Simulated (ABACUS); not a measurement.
# CaC2 (I4/mmm) in ABACUS: notebook

One crystal, CaC2, is run at these levels: LDA; tasks: band structure, equation of state.

All numbers are computed with ABACUS 3.10.1; they aren't measurements. Logs are shortened: lines on timing, memory, paths and dates and some standing lists are left out, and cuts for length are marked.

## 1. The structure

The structure is tetragonal, space group I4/mmm (No. 139). The conventional cell has a = 3.869 Å, b = 3.869 Å, c = 6.404 Å, α = 90.00°, β = 90.00°, γ = 90.00°. Ca (site symmetry 4/mmm) is surrounded by 10 C at 2.58 to 2.81 Å. C (site symmetry 4mm) has 1 C at 1.25 Å as nearest neighbours.

The cell comes from a database or a generator and needn't be the stable form of this composition.

## 2. Band structure, LDA

Contents of INPUT:

```
INPUT_PARAMETERS
suffix              CaC2
calculation         nscf
basis_type          pw
pseudo_dir          ./
symmetry            -1
dft_functional      pz
ecutwfc             82.0
pseudo_rcut         7
nspin               1
nbands              19
ks_solver           dav
smearing_method     fd
smearing_sigma      0.00367493
scf_thr             1e-08
scf_nmax            100
mixing_type         broyden
mixing_beta         0.7
init_chg            file
pw_diag_thr         1e-07
out_band            1
kpar                4
```

Contents of STRU:

```
ATOMIC_SPECIES
Ca 40.0780 Ca.upf
C 12.0110 C.upf

LATTICE_CONSTANT
1.8897261246

LATTICE_VECTORS
-1.9342985994 1.9342985994 3.2021112425
1.9342985994 -1.9342985994 3.2021112425
1.9342985994 1.9342985994 -3.2021112425

ATOMIC_POSITIONS
Direct

Ca
0.0
1
0.0000000000 0.0000000000 0.0000000000 1 1 1

C
0.0
2
0.4021072800 0.4021072800 0.0000000000 1 1 1
0.5978927200 0.5978927200 0.0000000000 1 1 1
```

Contents of KPT:

```
K_POINTS
13
Line
0.00000000 0.00000000 0.00000000 10 // G
0.50000000 -0.50000000 0.00000000 10 // X
0.50000000 -0.50000000 0.18245014 10 // Y
0.34122507 -0.34122507 0.34122507 10 // S
0.00000000 0.00000000 0.00000000 10 // G
0.50000000 0.50000000 -0.50000000 10 // Z
0.65877493 0.34122507 -0.34122507 10 // S1
0.50000000 0.00000000 0.00000000 10 // N
0.75000000 -0.25000000 -0.25000000 10 // P
0.81754986 0.18245014 -0.50000000 10 // Y1
0.50000000 0.50000000 -0.50000000 1 // Z
0.50000000 -0.50000000 0.00000000 10 // X
0.75000000 -0.25000000 -0.25000000 1 // P
```

Potentials or basis: PseudoDojo NC SR 0.4.1 LDA stringent, plane waves.

On the command line:

```
OMP_NUM_THREADS=1 mpirun -np 4 abacus > log
```

running log:

```text
ABACUS v3.10.1

               Atomic-orbital Based Ab-initio Computation at UStc

 ------------------------------------------------------------------------------------

 READING GENERAL INFORMATION
                           global_out_dir = OUT.CaC2/
                           global_in_card = INPUT
                               pseudo_dir = ./
                              orbital_dir =
                                    DSIZE = 4
                                    GSIZE = 1

 READING UNITCELL INFORMATION
                                    ntype = 2
                  lattice constant (Bohr) = 1.88973
              lattice constant (Angstrom) = 1

 READING ATOM TYPE 1
                               atom label = Ca
                      L=0, number of zeta = 1
                      L=1, number of zeta = 1
                      L=2, number of zeta = 1
             number of atom for this type = 1

 READING ATOM TYPE 2
                               atom label = C
                      L=0, number of zeta = 1
                      L=1, number of zeta = 1
                      L=2, number of zeta = 1
             number of atom for this type = 2

                        TOTAL ATOM NUMBER = 3
DIRECT COORDINATES
    atom                   x                   y                   z     mag                  vx                  vy                  vz
taud_Ca1            0.0000000000        0.0000000000        0.0000000000  0.0000        0.0000000000        0.0000000000        0.0000000000
taud_C1            0.4021072800        0.4021072800        0.0000000000  0.0000        0.0000000000        0.0000000000        0.0000000000
taud_C2            0.5978927200        0.5978927200        0.0000000000  0.0000        0.0000000000        0.0000000000        0.0000000000

                          Volume (Bohr^3) = 323.4
                             Volume (A^3) = 47.9229

 Lattice vectors: (Cartesian coordinate: in unit of a_0)
              -1.9343             +1.9343            +3.20211
              +1.9343             -1.9343            +3.20211
              +1.9343             +1.9343            -3.20211
 Reciprocal vectors: (Cartesian coordinate: in unit of 2 pi/a_0)
                   +0           +0.258492           +0.156147
            +0.258492                  +0           +0.156147
            +0.258492           +0.258492                  +0
 The esolver type has been set to : ksdft_pw

                PAO radial cut off (Bohr) = 7

 Read in pseudopotential file is Ca.upf
                     pseudopotential type = NC
          exchange-correlation functional = SLAPWNOGXNOGC
                 nonlocal core correction = 1
                        valence electrons = 10
                                     lmax = 2
                           number of zeta = 3
                     number of projectors = 6
                           L of projector = 0
                           L of projector = 0
                           L of projector = 1
                           L of projector = 1
                           L of projector = 2
                           L of projector = 2
 XC functional updated to : pz
          exchange-correlation functional = PZ
                PAO radial cut off (Bohr) = 7

 Read in pseudopotential file is C.upf
                     pseudopotential type = NC
          exchange-correlation functional = SLAPWNOGXNOGC
                 nonlocal core correction = 1
                        valence electrons = 4
                                     lmax = 1
                           number of zeta = 2
                     number of projectors = 4
                           L of projector = 0
                           L of projector = 0
                           L of projector = 1
                           L of projector = 1
 XC functional updated to : pz
          exchange-correlation functional = PZ
     initial pseudo atomic orbital number = 13

 SETUP THE ELECTRONS NUMBER
            electron number of element Ca = 10
      total electron number of element Ca = 10
             electron number of element C = 4
       total electron number of element C = 8
            AUTOSET number of electrons:  = 18
                           occupied bands = 9
                                   NBANDS = 19
                                   NLOCAL = 27

%%%%%%%%%%%%%%%%%%%%%%%%%%%%%%%%%%%%%%%%%%%%%%%%%%%%%%%%%%%%%%%%%%%%%%%%%%%%%%%%%%%%%%%%%%%%%%%%%%%%%%%%%%
 Warning: the number of valence electrons in pseudopotential > 2 for Ca: [Ar] 4s2
 Pseudopotentials with additional electrons can yield (more) accurate outcomes, but may be less efficient.
 If you're confident that your chosen pseudopotential is appropriate, you can safely ignore this warning.
%%%%%%%%%%%%%%%%%%%%%%%%%%%%%%%%%%%%%%%%%%%%%%%%%%%%%%%%%%%%%%%%%%%%%%%%%%%%%%%%%%%%%%%%%%%%%%%%%%%%%%%%%%

 SETUP THE PLANE WAVE BASIS
 energy cutoff for charge/potential (unit:Ry) = 328
[... 63 lines left out ...]
 Ca non-local projectors:
 projector 1 L=0
 projector 2 L=0
 projector 3 L=1
 projector 4 L=1
 projector 5 L=2
 projector 6 L=2
 C non-local projectors:
 projector 1 L=0
 projector 2 L=0
 projector 3 L=1
 projector 4 L=1
      TOTAL NUMBER OF NONLOCAL PROJECTORS = 34

 Init Non-Local PseudoPotential table :
 Init Non-Local-Pseudopotential done.

                                     npwx = 4081

 Make real space PAO into reciprocal space.
       max mesh points in Pseudopotential = 701
     dq(describe PAO in reciprocal space) = 0.01
                                    max q = 1091

 number of pseudo atomic orbitals for Ca is 3
WARNING: norm of atomic wavefunction # 3 of atomic type Ca is 0.979705, renormalized

 number of pseudo atomic orbitals for C is 2
WARNING: norm of atomic wavefunction # 1 of atomic type C is 0.999989, renormalized
WARNING: norm of atomic wavefunction # 2 of atomic type C is 0.99957, renormalized

 -------------------------------------------
 NONSELF-CONSISTENT
 -------------------------------------------
                                 init_chg = file
 try to read charge from file
 Read in the charge density: OUT.CaC2//CaC2-CHARGE-DENSITY.restart

 PW ALGORITHM --------------- ION=   1  ELEC=   1--------------------------------
 k(1/112) Iter steps (avg)=13 threshold=1e-07
 k(2/112) Iter steps (avg)=11 threshold=1e-07
 k(3/112) Iter steps (avg)=12 threshold=1e-07
 k(4/112) Iter steps (avg)=13 threshold=1e-07
 k(5/112) Iter steps (avg)=14 threshold=1e-07
 k(6/112) Iter steps (avg)=14 threshold=1e-07
 k(7/112) Iter steps (avg)=12 threshold=1e-07
 k(8/112) Iter steps (avg)=12 threshold=1e-07
 k(9/112) Iter steps (avg)=12 threshold=1e-07
 k(10/112) Iter steps (avg)=14 threshold=1e-07
[... 8 lines left out ...]
 k(19/112) Iter steps (avg)=11 threshold=1e-07
 k(20/112) Iter steps (avg)=11 threshold=1e-07
 k(21/112) Iter steps (avg)=11 threshold=1e-07
 k(22/112) Iter steps (avg)=11 threshold=1e-07
 k(23/112) Iter steps (avg)=12 threshold=1e-07
 k(24/112) Iter steps (avg)=12 threshold=1e-07
 k(25/112) Iter steps (avg)=14 threshold=1e-07
 k(26/112) Iter steps (avg)=15 threshold=1e-07
 k(27/112) Iter steps (avg)=14 threshold=1e-07
 k(28/112) Iter steps (avg)=25 threshold=1e-07
[... levels at 28 k points of this process ...]

 Density error is 0.00000000000
                          Error Threshold = 1.00000000000e-07
----------------------------------------------------------
     Energy           Rydberg                 eV
----------------------------------------------------------
 E_KohnSham     -101.4289284672      -1380.0113691887
 E_KS(sigma->0) -101.4289284257      -1380.0113686230
 E_Harris       -101.4289284672      -1380.0113691887
 E_band         -11.2378268530       -152.8984783377
 E_one_elec     -30.2178362810       -411.1347546522
 E_Hartree      20.9620644184        285.2035179331
 E_xc           -22.8520374770       -310.9179205969
 E_Ewald        -69.3211190445       -943.1622107414
 E_entropy(-TS) -0.0000000831        -0.0000011313
 E_descf        0.0000000000         0.0000000000
 E_exx          0.0000000000         0.0000000000
 E_Fermi        0.3907364213         5.3162417458
----------------------------------------------------------

 charge density convergence is achieved
 final etot is -1380.0113692 eV
 EFERMI = 5.3162417458 eV

 STATE ENERGY(eV) AND OCCUPATIONS    NSPIN == 1
 1/28 kpoint (Cartesian) = 0.0000 0.0000 0.0000 (4081 pws)
       1       -33.8527      0.0178571
       2       -15.1006      0.0178571
       3       -15.1006      0.0178571
       4       -14.9863      0.0178571
       5       -8.02747      0.0178571
       6        1.98631      0.0178571
[... 11 lines left out ...]
      18        15.5243        0.00000
      19        17.4126        0.00000

 2/28 kpoint (Cartesian) = -0.012925 0.012925 0.0000 (4077 pws)
       1       -33.8523      0.0178571
       2       -15.1055      0.0178571
       3       -15.1026      0.0178571
       4       -14.9871      0.0178571
       5       -8.00988      0.0178571
       6        1.97374      0.0178571
[... 11 lines left out ...]
      18        15.6708        0.00000
      19        17.5474        0.00000

 3/28 kpoint (Cartesian) = -0.025849 0.025849 0.0000 (4077 pws)
       1       -33.8510      0.0178571
       2       -15.1190      0.0178571
       3       -15.1085      0.0178571
       4       -14.9894      0.0178571
       5       -7.96118      0.0178571
       6        1.93115      0.0178571
[... 11 lines left out ...]
      18        16.0868        0.00000
      19        17.8789        0.00000

 4/28 kpoint (Cartesian) = -0.038774 0.038774 0.0000 (4067 pws)
       1       -33.8491      0.0178571
       2       -15.1384      0.0178571
       3       -15.1176      0.0178571
       4       -14.9931      0.0178571
       5       -7.89257      0.0178571
       6        1.85427      0.0178571
[... 11 lines left out ...]
      18        16.7164        0.00000
      19        18.2755        0.00000

 5/28 kpoint (Cartesian) = -0.051698 0.051698 0.0000 (4063 pws)
       1       -33.8466      0.0178571
       2       -15.1604      0.0178571
       3       -15.1291      0.0178571
       4       -14.9978      0.0178571
       5       -7.81933      0.0178571
       6        1.76113      0.0178571
[... 11 lines left out ...]
      18        17.3218        0.00000
      19        17.4929        0.00000

 6/28 kpoint (Cartesian) = -0.064623 0.064623 0.0000 (4075 pws)
       1       -33.8439      0.0178571
       2       -15.1813      0.0178571
       3       -15.1419      0.0178571
       4       -15.0030      0.0178571
       5       -7.75637      0.0178571
       6        1.69258      0.0178571
[... 11 lines left out ...]
      18        16.2688        0.00000
      19        17.5058        0.00000

[... levels at 22 further k points ...]

 --------------------------------------------
 !FINAL_ETOT_IS -1380.011369188675 eV
 --------------------------------------------

 Output bands in file: OUT.CaC2/BANDS_1.dat
```

Run time: 43 s. Hardware: 4 MPI ranks of Intel Xeon at 2.50GHz (Skylake/Cascade Lake), shared host; peak memory 0.48 GiB.

Results:

```
Band gap along the path : 1.17 eV, indirect (least direct gap 2.23 eV)
```

Levels at the corners of the path, in eV from the Fermi level:
| point | band 7 | band 8 | band 9 | band 10 | band 11 | band 12 |
| --- | --- | --- | --- | --- | --- | --- |
| Γ | -2.68 | -1.60 | -1.60 | 2.51 | 2.51 | 3.60 |
| X | -3.35 | -2.21 | -1.67 | 0.56 | 5.09 | 5.79 |
| Y | -3.13 | -2.78 | -1.25 | 2.19 | 5.34 | 5.40 |
| S | -3.37 | -2.43 | -1.02 | 4.20 | 4.83 | 5.46 |
| Γ | -2.68 | -1.60 | -1.60 | 2.51 | 2.51 | 3.60 |
| Z | -2.22 | -2.22 | -0.62 | 2.48 | 5.15 | 5.60 |
| S1 | -3.37 | -2.43 | -1.02 | 4.20 | 4.83 | 5.46 |
| N | -2.95 | -2.45 | -1.44 | 4.21 | 5.26 | 5.38 |
| P | -2.95 | -2.95 | -1.00 | 2.59 | 2.59 | 6.06 |
| Y1 | -3.13 | -2.78 | -1.25 | 2.19 | 5.34 | 5.40 |
| Z | -2.22 | -2.22 | -0.62 | 2.48 | 5.15 | 5.60 |
| X | -3.35 | -2.21 | -1.67 | 0.56 | 5.09 | 5.79 |
| P | -2.95 | -2.95 | -1.00 | 2.59 | 2.59 | 6.06 |

Caveat: the density is read from an earlier self-consistent run, whose mesh may be coarse.

## 3. Equation of state, LDA, 15.02 Å³/atom (volume scaled by 0.94)

Contents of run_abacus.py:

```python
"""ABACUS run from a structure file: ASE reads it, the script writes STRU, KPT and INPUT."""
import re
import subprocess
from ase.io import read
from ase.units import Bohr

atoms = read("CaC2.cif")
atoms = atoms[(-atoms.numbers).argsort(kind="stable")]  # ABACUS lists atoms element by element
pseudo = {'Ca': 'Ca.upf', 'C': 'C.upf'}
orbital = {}
magmoms = None
kmesh = [8, 8, 8]
params = {
    'suffix': 'CaC2',
    'calculation': 'scf',
    'basis_type': 'pw',
    'pseudo_dir': './',
    'symmetry': 1,
    'dft_functional': 'pz',
    'ecutwfc': 82,
    'pseudo_rcut': 7,
    'nspin': 1,
    'nbands': 13,
    'ks_solver': 'dav',
    'smearing_method': 'fd',
    'smearing_sigma': 0.00367493,
    'scf_thr': 1e-08,
    'scf_nmax': 100,
    'mixing_type': 'broyden',
    'mixing_beta': 0.7,
    'cal_force': 1,
    'cal_stress': 1,
    'kpar': 4,
}

symbols = atoms.get_chemical_symbols()
elements = list(dict.fromkeys(symbols))
lines = ["ATOMIC_SPECIES"] + [f"{e} {atoms.get_masses()[symbols.index(e)]:.4f} {pseudo[e]}" for e in elements]
if orbital:
    lines += ["", "NUMERICAL_ORBITAL"] + [orbital[e] for e in elements]
lines += ["", "LATTICE_CONSTANT", f"{1 / Bohr:.10f}", "", "LATTICE_VECTORS"]
lines += [" ".join(f"{x:.10f}" for x in v) for v in atoms.cell]
lines += ["", "ATOMIC_POSITIONS", "Direct"]
for e in elements:
    lines += ["", e, "0.0", str(symbols.count(e))]
    for i, p in enumerate(atoms.get_scaled_positions(wrap=False)):
        if symbols[i] == e:
            mag = "" if magmoms is None else " mag " + " ".join(str(x) for x in (magmoms[i] if isinstance(magmoms[i], list) else [magmoms[i]]))
            lines.append(" ".join(f"{x:.10f}" for x in p) + " 1 1 1" + mag)
open("STRU", "w").write("\n".join(lines) + "\n")
open("KPT", "w").write("K_POINTS\n0\nGamma\n%d %d %d 0 0 0\n" % tuple(kmesh))
open("INPUT", "w").write("INPUT_PARAMETERS\n" + "".join(f"{k:<20s}{v}\n" for k, v in params.items()))

done = subprocess.run(['mpirun', '-np', '4', 'abacus'])
if done.returncode:
    raise SystemExit(done.returncode)
log = open("OUT.CaC2/running_scf.log").read()
print("final energy (eV):", re.findall(r"FINAL_ETOT_IS (\S+)", log))
```

Contents of CaC2.cif:

```cif
data_CaC2
_cell_length_a 4.12550437
_cell_length_b 4.12550437
_cell_length_c 4.12550437
_cell_angle_alpha 125.31711035
_cell_angle_beta 125.31711035
_cell_angle_gamma 81.01344753
_space_group_name_H-M_alt 'P1'
_space_group_name_Hall 'P 1'
_space_group_IT_number 1
loop_
_space_group_symop_operation_xyz
'x,y,z'
loop_
_atom_site_label
_atom_site_type_symbol
_atom_site_symmetry_multiplicity
_atom_site_Wyckoff_symbol
_atom_site_fract_x
_atom_site_fract_y
_atom_site_fract_z
_atom_site_occupancy
Ca1 Ca 1 a 0.0000000000 0.0000000000 0.0000000000 1
C1 C 1 a 0.4021072800 0.4021072800 0.0000000000 1
C2 C 1 a 0.5978927200 0.5978927200 0.0000000000 1
```

Potentials or basis: PseudoDojo NC SR 0.4.1 LDA stringent, plane waves.

On the command line:

```
OMP_NUM_THREADS=1 python run_abacus.py > log
```

Wall time 54 s (4 MPI ranks of Intel Xeon at 2.50GHz (Skylake/Cascade Lake), shared host); peak memory 0.4 GiB.

Results (log left out):

| Quantity | Value |
| --- | --- |
| Free energy | -1380.3108 eV |
| Pressure | 1.9 GPa |
| Largest force | 2.220 eV/Å |
| Band gap on the k mesh | 1.04 eV, indirect (least direct gap 2.17 eV) |

Caveat: forces of over 1 eV/Å show positions far from the minimum, so gaps and moduli don't describe the material at rest.

## 4. Equation of state, LDA, 15.65 Å³/atom (volume scaled by 0.98)

run_abacus.py is that of step 3.

CaC2.cif, as its differences from that of step 3:

```diff
@@ -1,8 +1,8 @@
 data_CaC2
-_cell_length_a 4.12550437
-_cell_length_b 4.12550437
-_cell_length_c 4.12550437
+_cell_length_a 4.18321121
+_cell_length_b 4.18321121
+_cell_length_c 4.18321121
 _cell_angle_alpha 125.31711035
 _cell_angle_beta 125.31711035
-_cell_angle_gamma 81.01344753
+_cell_angle_gamma 81.01344752
 _space_group_name_H-M_alt 'P1'
```

On the command line:

```
OMP_NUM_THREADS=1 python run_abacus.py > log
```

Wall time 55 s (4 MPI ranks of Intel Xeon at 2.50GHz (Skylake/Cascade Lake), shared host); peak memory 0.4 GiB.

Results (log left out):

```
Free energy            : -1380.3085 eV
Pressure               : -2.3 GPa
Largest force          : 0.911 eV/Å
Band gap on the k mesh : 1.14 eV, indirect (least direct gap 2.21 eV)
```

## 5. Equation of state, LDA, 16.29 Å³/atom (volume scaled by 1.02)

run_abacus.py is that of step 4.

CaC2.cif, as its differences from that of step 4:

```diff
@@ -1,5 +1,5 @@
 data_CaC2
-_cell_length_a 4.18321121
-_cell_length_b 4.18321121
-_cell_length_c 4.18321121
+_cell_length_a 4.23936839
+_cell_length_b 4.23936839
+_cell_length_c 4.23936839
 _cell_angle_alpha 125.31711035
```

On the command line:

```
OMP_NUM_THREADS=1 python run_abacus.py > log
```

Run time: 48 s. Hardware: 4 MPI ranks of Intel Xeon at 2.50GHz (Skylake/Cascade Lake), shared host; peak memory 0.4 GiB.

The run converged. Its results:

- Free energy: -1380.2595 eV
- Pressure: -5.9 GPa
- Largest force: 0.245 eV/Å
- Band gap on the k mesh: 1.21 eV, indirect (least direct gap 2.25 eV)

## 6. Equation of state, LDA, 16.93 Å³/atom (volume scaled by 1.06)

run_abacus.py is that of step 5.

CaC2.cif, as its differences from that of step 5:

```diff
@@ -1,5 +1,5 @@
 data_CaC2
-_cell_length_a 4.23936839
-_cell_length_b 4.23936839
-_cell_length_c 4.23936839
+_cell_length_a 4.29407595
+_cell_length_b 4.29407595
+_cell_length_c 4.29407595
 _cell_angle_alpha 125.31711035
```

Potentials or basis: PseudoDojo NC SR 0.4.1 LDA stringent, plane waves.

On the command line:

```
OMP_NUM_THREADS=1 python run_abacus.py > log
```

It took 48 s on 4 MPI ranks of Intel Xeon at 2.50GHz (Skylake/Cascade Lake), shared host; peak memory 0.44 GiB.

It converged, with:

| Item | Value |
| --- | --- |
| Free energy | -1380.1726 eV |
| Pressure | -8.7 GPa |
| Largest force | 1.268 eV/Å |
| Band gap on the k mesh | 1.28 eV, indirect (least direct gap 2.28 eV) |

Caveat: forces of over 1 eV/Å show positions far from the minimum, so gaps and moduli don't describe the material at rest.

## 7. Equation of state, LDA

No new run: the results of the series are fitted here.

Results:

| Quantity | Value |
| --- | --- |
| Equilibrium volume | 15.30 Å³/atom |
| Bulk modulus at fixed shape and positions | 104 GPa |
| Pressure derivative of the bulk modulus | 3.9 (rough: it moves with the points fitted) |

Energy against volume, from the lowest point:
| volume (Å³/atom) | energy (meV/atom) |
| --- | --- |
| 15.016 | 0.00 |
| 15.655 | 0.78 |
| 16.294 | 17.09 |
| 16.933 | 46.08 |

Caveat: the cell was scaled at fixed shape and fractional positions, which overstates the stiffness of a crystal with free parameters, most of all of layers and chains.
